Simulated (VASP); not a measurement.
A run of VASP 6.6.1:

INCAR

```
SYSTEM = HfRh3
PREC     = Accurate       ! precision mode
ENCUT    = 520            ! plane-wave cutoff, eV
EDIFF    = 1E-8           ! SCF threshold, eV
ISMEAR   = -1             ! smearing method
SIGMA    = 0.05           ! smearing width, eV
LREAL    = .FALSE.        ! projectors in reciprocal space
LASPH    = .TRUE.         ! aspherical terms in the spheres
NELM     = 100            ! most SCF steps
ALGO     = Normal         ! electronic algorithm
ISIF     = 2              ! what is computed and relaxed
LWAVE    = .FALSE.        ! write WAVECAR
LCHARG   = .FALSE.        ! write CHGCAR
GGA      = PE             ! functional
LEFG     = .TRUE.       
NBANDS   = 36             ! bands
```

File KPOINTS:

```
Automatic mesh
0
G
  9 9 9
  0 0 0
```

Contents of POSCAR:

```
HfRh3
1.0
    3.9110000000      0.0000000000      0.0000000000
    0.0000000000      3.9110000000      0.0000000000
    0.0000000000      0.0000000000      3.9110000000
Hf Rh
1 3
Direct
    0.0000000000      0.0000000000      0.0000000000
    0.0000000000      0.5000000000      0.5000000000
    0.5000000000      0.0000000000      0.5000000000
    0.5000000000      0.5000000000      0.0000000000
```

Potentials or basis: VASP PAW PBE potentials, release 64 (Hf_pv, Rh_pv).

Launch:

```console
$ cat potpaw_PBE.64/Hf_pv/POTCAR potpaw_PBE.64/Rh_pv/POTCAR > POTCAR
$ mpirun -np 1 vasp_std > vasp.out
```

Hardware: 1 thread of Intel(R) Xeon(R) Platinum 8488C (Sapphire Rapids), on a shared host.

Task: How long does it take, and how much memory?

Result: Wall time 72 s on 1 thread of Intel(R) Xeon(R) Platinum 8488C (Sapphire Rapids), with other jobs on the host, peak memory 0.21 GiB. Counts: scf iterations 16, k points 35.
